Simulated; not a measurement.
**Migration of H in AlP**

Theory: DFT PBEsol, scalar-relativistic, plane waves, PAW. Settings: 420 eV cutoff, 2×2×2 k-mesh, Gaussian smearing of 0.02 eV, no spin polarisation.

In a supercell of 32 host sites with charge -1, interstitial H hops to an equivalent place, moving 3.18 Å between the relaxed ends. Climbing-image nudged elastic band at fixed cell with images 0 (start) to 6 (end), the path measured over all atoms, converged to 0.05 eV/Å; the order of the saddle wasn't checked, and the small cell leaves errors of about a tenth of an eV. Zero-point motion and tunnelling, which matter for H, are left out.

Command:

```bash
dft run input.yaml --threads 4 --pin off --max-ram 8192MiB --backend cpu --events-out ev --progress --plain --runs-dir out
```

Input:

```yaml
crystal:
  lattice:
    - [3.8616872922, -6.6886385929, 0.0]
    - [-7.7233745843, -1.0e-10, 0.0]
    - [0.0, 0.0, -12.6792606196]
  atoms:
    - { symbol: Al, position: [0.1677665607, 0.3331148272, 0.4990697066] }
    - { symbol: Al, position: [0.1370455946, 0.2818067246, 0.9938862693] }
    - { symbol: Al, position: [0.665377687, 0.3345824686, 0.5023700257] }
    - { symbol: Al, position: [0.6623713215, 0.3376057554, 1.0022502872] }
    - { symbol: Al, position: [0.1686622003, 0.8313097738, 0.4973648253] }
    - { symbol: Al, position: [0.181354337, 0.8186222541, 1.0044840658] }
    - { symbol: Al, position: [0.6668782283, 0.8322151395, 0.4990615124] }
    - { symbol: Al, position: [0.7182600195, 0.8629498249, 0.9938596877] }
    - { symbol: Al, position: [0.3337692185, 0.1635170344, 0.2503594952] }
    - { symbol: Al, position: [0.3299771579, 0.1660106996, 0.7519283229] }
    - { symbol: Al, position: [0.8318943354, 0.1681097109, 0.2555865039] }
    - { symbol: Al, position: [0.8331217717, 0.1668851728, 0.748939822] }
    - { symbol: Al, position: [0.337943541, 0.6620474073, 0.2369075241] }
    - { symbol: Al, position: [0.3305397936, 0.6693994219, 0.7495536246] }
    - { symbol: Al, position: [0.8364324219, 0.6661845224, 0.2503748521] }
    - { symbol: Al, position: [0.8339557619, 0.6700308732, 0.7519169061] }
    - { symbol: P, position: [0.1693386094, 0.3338050503, 0.3120517612] }
    - { symbol: P, position: [0.1657334474, 0.3369575541, 0.8088375534] }
    - { symbol: P, position: [0.6650444306, 0.3349099053, 0.3168628398] }
    - { symbol: P, position: [0.6656503084, 0.3343563597, 0.8131274863] }
    - { symbol: P, position: [0.1719130119, 0.8280542199, 0.3101229955] }
    - { symbol: P, position: [0.1657894206, 0.8341713033, 0.815682622] }
    - { symbol: P, position: [0.6661790427, 0.8306624438, 0.3120485041] }
    - { symbol: P, position: [0.662996216, 0.8342571949, 0.8088200499] }
    - { symbol: P, position: [0.3338347689, 0.154487304, 0.0648475223] }
    - { symbol: P, position: [0.3312932878, 0.1635086769, 0.5634597517] }
    - { symbol: P, position: [0.8228835663, 0.1770713171, 0.0720044488] }
    - { symbol: P, position: [0.8330764973, 0.1669085361, 0.5610367739] }
    - { symbol: P, position: [0.3531868009, 0.6468059473, 0.0511996089] }
    - { symbol: P, position: [0.3340510504, 0.6659393041, 0.5619216143] }
    - { symbol: P, position: [0.8455021755, 0.6661273236, 0.0648640179] }
    - { symbol: P, position: [0.8364657145, 0.6686745619, 0.5634557352] }
    - { symbol: H, position: [-0.016872145, 0.0168552336, 0.943731904] }
total_charge: -1
basis:
  ecutwfc: 420
  xc_grid: 2
kpoints:
  mp_grid: { grid: [2, 2, 2], shift: [0.0, 0.0, 0.0] }
hamiltonian:
  xc: pbesol
scf:
  occupations: { method: gaussian, width: 0.02 }
output:
  forces: true
neb:
  images: 5
  f_tol: 0.05
  max_iterations: 70
  order_check: false
  final_atoms:
    - { symbol: Al, position: [0.1702521842, 0.3337692185, 0.5003594952] }
    - { symbol: Al, position: [0.1639664583, 0.3299771579, 1.0019283229] }
    - { symbol: Al, position: [0.6758961337, 0.337943541, 0.4869075241] }
    - { symbol: Al, position: [0.6611403717, 0.3305397936, 0.9995536246] }
    - { symbol: Al, position: [0.1702478995, 0.8364324219, 0.5003748521] }
    - { symbol: Al, position: [0.1639248887, 0.8339557619, 1.0019169061] }
    - { symbol: Al, position: [0.6637846245, 0.8318943354, 0.5055865039] }
    - { symbol: Al, position: [0.6662365989, 0.8331217717, 0.998939822] }
    - { symbol: Al, position: [0.3627320829, 0.181354337, 0.2544840658] }
    - { symbol: Al, position: [0.3373524264, 0.1686622003, 0.7473648253] }
    - { symbol: Al, position: [0.85523887, 0.1370455946, 0.2438862693] }
    - { symbol: Al, position: [0.8346517336, 0.1677665607, 0.7490697066] }
    - { symbol: Al, position: [0.3247655661, 0.6623713215, 0.2522502872] }
    - { symbol: Al, position: [0.3307952184, 0.665377687, 0.7523700257] }
    - { symbol: Al, position: [0.8553101946, 0.7182600195, 0.2438596877] }
    - { symbol: Al, position: [0.8346630888, 0.6668782283, 0.7490615124] }
    - { symbol: P, position: [0.1793474649, 0.3338347689, 0.3148475223] }
    - { symbol: P, position: [0.1677846109, 0.3312932878, 0.8134597517] }
    - { symbol: P, position: [0.7063808535, 0.3531868009, 0.3011996089] }
    - { symbol: P, position: [0.6681117463, 0.3340510504, 0.8119216143] }
    - { symbol: P, position: [0.1793748519, 0.8455021755, 0.3148640179] }
    - { symbol: P, position: [0.1677911526, 0.8364657145, 0.8134557352] }
    - { symbol: P, position: [0.6458122492, 0.8228835663, 0.3220044488] }
    - { symbol: P, position: [0.6661679612, 0.8330764973, 0.8110367739] }
    - { symbol: P, position: [0.3316181173, 0.1657894206, 0.065682622] }
    - { symbol: P, position: [0.343858792, 0.1719130119, 0.5601229955] }
    - { symbol: P, position: [0.8287758933, 0.1657334474, 0.0588375534] }
    - { symbol: P, position: [0.8355335591, 0.1693386094, 0.5620517612] }
    - { symbol: P, position: [0.3312939488, 0.6656503084, 0.0631274863] }
    - { symbol: P, position: [0.3301345253, 0.6650444306, 0.5668628398] }
    - { symbol: P, position: [0.828739021, 0.662996216, 0.0588200499] }
    - { symbol: P, position: [0.8355165989, 0.6661790427, 0.5620485041] }
    - { symbol: H, position: [-0.0337273786, -0.016872145, 1.193731904] }
```

Course of the band:

```csv
iteration,largest band force (eV/Å),climbing image,energies over image 0 (eV)
1,0.743,none,0.000 0.349 1.120 1.531 1.094 0.381 0.000
2,0.301,3,0.000 0.260 0.897 1.280 0.914 0.312 0.000
3,0.167,3,0.000 0.246 0.870 1.233 0.857 0.287 0.000
4,0.090,3,0.000 0.236 0.848 1.226 0.847 0.266 0.000
5,0.118,3,0.000 0.235 0.845 1.223 0.833 0.234 0.000
6,0.127,3,0.000 0.237 0.844 1.221 0.825 0.212 0.000
7,0.133,3,0.000 0.239 0.845 1.220 0.821 0.192 0.000
8,0.126,3,0.000 0.241 0.845 1.219 0.820 0.178 0.000
9,0.090,3,0.000 0.242 0.846 1.218 0.817 0.163 0.000
10,0.055,3,0.000 0.242 0.848 1.217 0.799 0.135 0.000
11,0.030,3,0.000 0.242 0.848 1.216 0.805 0.139 0.000
12,0.064,3,0.000 0.242 0.848 1.215 0.805 0.139 0.000
13,0.045,3,0.000 0.238 0.844 1.212 0.815 0.150 0.000
14,0.094,3,0.000 0.238 0.844 1.211 0.815 0.150 0.000
15,0.063,3,0.000 0.228 0.834 1.210 0.823 0.172 0.000
16,0.055,3,0.000 0.206 0.813 1.210 0.834 0.208 0.000
17,0.068,3,0.000 0.152 0.768 1.209 0.845 0.237 0.000
18,0.062,3,0.000 0.115 0.733 1.209 0.849 0.242 0.000
19,0.029,3,0.000 0.107 0.725 1.209 0.850 0.243 0.000
```

Final band:

```csv
image,path (Å),E − E(0) (eV),H x (Å),H y (Å),H z (Å),force on H (eV/Å)
0,0.00,0.000,-0.195,0.113,-11.966,0.01
1,0.69,0.107,0.055,0.082,-12.231,0.45
2,1.37,0.725,0.019,0.102,-12.880,1.06
3,2.06,1.209,0.009,0.160,-13.541,0.00
4,2.73,0.850,0.006,0.178,-14.181,0.83
5,3.39,0.243,-0.100,0.185,-14.744,0.70
6,4.06,0.000,0.000,0.226,-15.136,0.01
```

Barrier 1.21 eV. The run took 17 min on 4 threads of Arm Neoverse V1 (shared host), peak memory 3.5 GiB.